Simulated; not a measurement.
A calculation with the program of SbAs (Stibarsen) (native input, structure typed inline):

File input.yaml:

```yaml
crystal:
  lattice:
    - [1.970129, 1.278576, 3.603921]
    - [-1.995208, 1.196265, 3.644374]
    - [-0.083823, -2.310075, 3.571144]
  atoms:
    - { symbol: Sb, position: [0.5, 0.5, 0.5] }
    - { symbol: As, position: [0.0, 0.0, 0.0] }
hamiltonian:
  xc: { exchange: rpw86, correlation: pbe }
  pseudopotentials:
    kind: nc
    accuracy: standard
    paw: { As: As_ONCV_PBE-1.2.nc.paw, Sb: Sb_ONCV_PBE-1.2.nc.paw }
  dispersion: d3bjatm
kpoints:
  mp_grid: { grid: [6, 6, 6] }
scf:
  occupations: { method: tetrahedron }
output:
  forces: true
  stress: true
  xc_energy_on_converged_density: [lda, pbe, pbesol, rpbe, revpbe, blyp, r2scan]
```

Potentials or basis: SG15 NC.

Command:

```bash
$ dft run input.yaml --threads 2 --pin off --max-ram 5120MiB --backend cpu --events-out ev --progress --plain --runs-dir out
```

The cell isn't the ideal one: cell strained at random at fixed volume.

Write the same calculation in another form: native input, Cartesian positions.

As run:

The input input.yaml:

```yaml
crystal:
  lattice:
    - [1.970129, 1.278576, 3.603921]
    - [-1.995208, 1.196265, 3.644374]
    - [-0.083823, -2.310075, 3.571144]
  atoms:
    - { symbol: Sb, position_ang: [-0.054451, 0.082383, 5.4097195] }
    - { symbol: As, position_ang: [0.0, 0.0, 0.0] }
hamiltonian:
  xc: { exchange: rpw86, correlation: pbe }
  pseudopotentials:
    kind: nc
    accuracy: standard
    paw: { As: As_ONCV_PBE-1.2.nc.paw, Sb: Sb_ONCV_PBE-1.2.nc.paw }
  dispersion: d3bjatm
kpoints:
  mp_grid: { grid: [6, 6, 6] }
scf:
  occupations: { method: tetrahedron }
output:
  forces: true
  stress: true
  xc_energy_on_converged_density: [lda, pbe, pbesol, rpbe, revpbe, blyp, r2scan]
```

Potentials or basis: SG15 NC.

Command:

```console
$ dft run input.yaml --threads 2 --pin off --max-ram 5120MiB --backend cpu --events-out ev --progress --plain --runs-dir out
```

Both were run:

|  | native input, structure typed inline | native input, Cartesian positions |
| --- | --- | --- |
| Pressure | 0.4 GPa | 0.4 GPa |
| Band gap on the k mesh | none (metal or under the smearing width) | none (metal or under the smearing width) |

Keys that steer only the numerical path or the files written may differ.

Caveat: the potentials were made for another functional, which shifts forces and pressure; pairwise dispersion overbinds metals, which lowers pressure and volume; with tetrahedron occupations forces and stress needn't match the slope of the energy.

Two timed runs behind this (inputs of 2 atoms) took 13 s of wall time each, on 2 threads of Arm Neoverse N1. The hosts were shared, and the program was a development build.
